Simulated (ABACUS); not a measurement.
The system is ErAs.

```
CELL_PARAMETERS angstrom
0.00000 2.86600 2.86600
2.86600 0.00000 2.86600
2.86600 2.86600 0.00000
ATOMIC_POSITIONS crystal
Er 0.00000 0.00000 0.00000
As 0.50000 0.50000 0.50000
```

- Program: ABACUS 3.10.1
- Task: single point
- Functional: PBE
- Potentials or basis: PseudoDojo NC SR 0.4.1 PBE standard, lanthanides 3+ (f in core)
- Cutoff: 1361 eV
- Density cutoff: 5442 eV
- Basis: DZP LCAO (the cutoffs set its grid)
- k mesh: 8 × 8 × 8
- Occupations: fermi-dirac, width 0.05 eV
- Spin: collinear spin, ferromagnetic start
- Starting moments: [1.0, 1.0] μB

On this cell: largest force zero by symmetry; net moment 0.00 μB per cell; band gap on the k mesh none (metal or under the smearing width).

The same run follows on a disturbed copy (atoms moved at random, drawn with an rms of 0.05 Å):

```xyz
2
Lattice="0.0000 2.8660 2.8660 2.8660 0.0000 2.8660 2.8660 2.8660 0.0000" Properties=species:S:1:pos:R:3 pbc="T T T"
Er   -0.0061   -0.0307   -0.0314
As    2.8518    2.8534    2.8901
```

Task: What changes?

Result: The energy (extrapolated to zero smearing) moves by +4.9 meV/atom; largest force 0.331 eV/Å; net moment 0.00 μB per cell; band gap on the k mesh none (metal or under the smearing width).

Forces in eV/Å, atoms in the order of the input:
```
Er  -0.045  0.100  0.312
As   0.045 -0.100 -0.312
```

Caveats: the atomic orbitals were generated for these runs and aren't a published set; the magnetic or orbital state may not be the lowest; all typed moments are zero, and the program then starts from 1 μB on every atom; spin-orbit coupling is left out, which moves the levels of the heavy elements; the 4f electrons are frozen in the core as for a trivalent ion, so they carry no moment and show no levels; the basis of atomic orbitals isn't converged, which shifts pressures, moduli and gaps.

Run times: of two timed runs behind this (PBE single point; inputs of 2 atoms), the shorter took 20 s of wall time and the longer 32 s, on 4 MPI ranks of Intel Xeon at 2.6 GHz (Ice Lake). Launch command: `OMP_NUM_THREADS=1 mpirun -np 4 abacus > log`. The hosts were shared with other jobs.
